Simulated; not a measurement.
Molecular dynamics on a 2×2×1 supercell (16 atoms) of AgSbTe₂ (P4/mmm), relaxed with r2SCAN. Forces come from PBE: a Nosé-Hoover thermostat at fixed volume, 200 K, steps of 3 fs. Spin polarisation is off, nuclei are classical, and the run is far too short for thermal averages.

```yaml
crystal:
  lattice:
    - [8.51376875, 0.0, 0.0]
    - [0.0, 8.51376875, 0.0]
    - [0.0, 0.0, 6.2413436484]
  atoms:
    - { symbol: Ag, position: [0.25, 0.25, 0.0] }
    - { symbol: Sb, position: [0.0, 0.0, 0.5] }
    - { symbol: Te, position: [0.0, 0.0, 0.0] }
    - { symbol: Te, position: [0.25, 0.25, 0.5] }
    - { symbol: Ag, position: [0.25, 0.75, 0.0] }
    - { symbol: Sb, position: [0.0, 0.5, 0.5] }
    - { symbol: Te, position: [0.0, 0.5, 0.0] }
    - { symbol: Te, position: [0.25, 0.75, 0.5] }
    - { symbol: Ag, position: [0.75, 0.25, 0.0] }
    - { symbol: Sb, position: [0.5, 0.0, 0.5] }
    - { symbol: Te, position: [0.5, 0.0, 0.0] }
    - { symbol: Te, position: [0.75, 0.25, 0.5] }
    - { symbol: Ag, position: [0.75, 0.75, 0.0] }
    - { symbol: Sb, position: [0.5, 0.5, 0.5] }
    - { symbol: Te, position: [0.5, 0.5, 0.0] }
    - { symbol: Te, position: [0.75, 0.75, 0.5] }
kpoints:
  mp_grid: { grid: [2, 2, 2] }
hamiltonian:
  xc: pbe
scf:
  occupations: { method: fermi_dirac, width: 0.02 }
md:
  ensemble: nvt_nose_hoover
  temperature: 200
  timestep: 3.0
  n_steps: 30
  initial_velocities: maxwell_boltzmann
  seed: 8292
```

Run as `dft run input.yaml --threads 4 --pin off --max-ram 3686MiB --backend cpu --events-out ev --progress --plain --runs-dir out`. Wall time 6 min on 4 threads of Arm Neoverse N1, with other jobs on the host, load about 0.8 per core; peak host memory 2 GiB.

```tsv
step	t (fs)	T (K)	free energy F from step 0 (meV/atom)	kinetic energy (meV/atom)	largest force (eV/Å)
0	0	200	0.0	24.2	0.00
1	3	200	0.0	24.2	0.04
2	6	199	0.2	24.1	0.09
3	9	197	0.4	23.8	0.13
4	12	194	0.7	23.6	0.18
5	15	191	1.1	23.2	0.22
6	18	188	1.5	22.8	0.27
7	21	184	2.0	22.3	0.31
8	24	179	2.5	21.7	0.35
9	27	175	3.1	21.1	0.39
10	30	170	3.7	20.6	0.43
11	33	165	4.4	19.9	0.47
12	36	160	5.0	19.4	0.51
13	39	155	5.6	18.8	0.54
14	42	151	6.2	18.3	0.57
15	45	147	6.7	17.8	0.60
16	48	144	7.1	17.4	0.63
17	51	141	7.5	17.1	0.65
18	54	140	7.7	16.9	0.67
19	57	139	7.9	16.9	0.69
20	60	140	7.9	17.0	0.70
21	63	142	7.8	17.2	0.72
22	66	145	7.5	17.6	0.72
23	69	150	7.1	18.2	0.73
24	72	156	6.5	18.9	0.73
25	75	163	5.8	19.8	0.73
26	78	172	4.9	20.9	0.72
27	81	182	3.9	22.1	0.71
28	84	194	2.7	23.5	0.70
29	87	206	1.5	24.9	0.69
30	90	219	0.2	26.5	0.67
```

The temperature starts at 200 K, is lowest at step 19 (139 K, 57 fs) and ends at 219 K. The atoms start on their lattice sites with kinetic energy alone, so much of it first passes into potential energy. By the last step the atoms have moved 0.15 Å in the root mean square, the drift of the whole cell taken out, 0.24 Å at most.

Positions (Å) and forces (eV/Å) at step 30:
```
Ag   2.114   2.166   0.049    -0.066  -0.164  -0.032
Sb   0.070  -0.094   3.318     0.001   0.336   0.305
Te  -0.054  -0.001  -0.081     0.062   0.197  -0.316
Te   2.145   2.160   2.991    -0.163   0.009   0.183
Ag   2.205   6.347   0.074    -0.018   0.402   0.062
Sb  -0.015   4.240   3.240    -0.174  -0.054   0.394
Te   0.085   4.434   0.021     0.114  -0.247  -0.565
Te   2.137   6.245   3.153    -0.164   0.119  -0.151
Ag   6.472   2.349  -0.001    -0.109  -0.281   0.122
Sb   4.244   0.002   3.092    -0.361  -0.056   0.487
Te   4.186   0.021  -0.217     0.061  -0.069  -0.246
Te   6.289   2.049   3.083     0.623   0.064  -0.046
Ag   6.413   6.240  -0.090    -0.241   0.335   0.257
Sb   4.333   4.238   3.193    -0.164  -0.046   0.363
Te   4.154   4.227  -0.022     0.239  -0.071  -0.504
Te   6.337   6.464   3.185     0.359  -0.473  -0.315
```
